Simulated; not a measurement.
**How the functional moves the response of BaZrO₃ (Pm-3m) (r²SCAN, PBEsol and LDA)**

```
Ba Zr O
1.0
     4.20517    0.00000    0.00000
     0.00000    4.20517    0.00000
     0.00000    0.00000    4.20517
Ba Zr O
1 1 3
Cartesian
  0.0000 0.0000 0.0000
  2.1026 2.1026 2.1026
  0.0000 2.1026 2.1026
  2.1026 0.0000 2.1026
  2.1026 2.1026 0.0000
```

This cell (14.87 Å³ an atom) was relaxed by PAW under r²SCAN, and each functional gets its own cell relaxed so. Quantity: harmonic phonons by finite displacements (no LO-TO term; negative means unstable), on a 1×1×1 q mesh.

Runs: (1) r²SCAN, all-electron LAPW, scalar-relativistic; k mesh 6×6×6, fixed occupations, basis error target 0.5 meV/atom. (2) PBEsol, all-electron LAPW, scalar-relativistic; k mesh 4×4×4, fixed occupations, basis error target 1 meV/atom. (3) LDA, all-electron LAPW, scalar-relativistic; k mesh 4×4×4, fixed occupations, basis error target 0.5 meV/atom.

Under r²SCAN: highest mode = 495 cm⁻¹, lowest optical at Γ = 105 cm⁻¹.

Q: Which way does PBEsol move the volume, and by how much?

A: a = 4.181 Å, 14.61 Å³ an atom: 1.7 % smaller.

Q: What does PBEsol give for these quantities?

A: 

```tsv
quantity	r²SCAN	PBEsol	change
highest mode	495 cm⁻¹	500 cm⁻¹	+1 %
lowest optical at Γ	105 cm⁻¹	81.8 cm⁻¹	-22 %
```

Q: Which way does LDA move the volume, and by how much?

A: a = 4.147 Å, 14.27 Å³ an atom: 4.1 % smaller.

Q: What does LDA give for these quantities?

A: 

```tsv
quantity	r²SCAN	LDA	change
highest mode	495 cm⁻¹	526 cm⁻¹	+6 %
lowest optical at Γ	105 cm⁻¹	83.6 cm⁻¹	-20 %
```

Keep in mind: zone-boundary modes aren't tested.

Wall-clock times, where recorded: LDA phonon run, 70 s on 2 threads of Intel Xeon Platinum 8259CL (Skylake/Cascade Lake); PBEsol phonon run, 82 s on 2 threads of Arm Neoverse V1; r2SCAN phonon run, 4.1 min on 2 threads of Arm Neoverse V1. Launch command: `dft run input.yaml --threads 2 --pin off --max-ram 6144MiB --backend cpu --events-out ev --progress --plain --runs-dir out`. Each time covers all that its run computed. The hosts were shared with other jobs. The program was a development build.
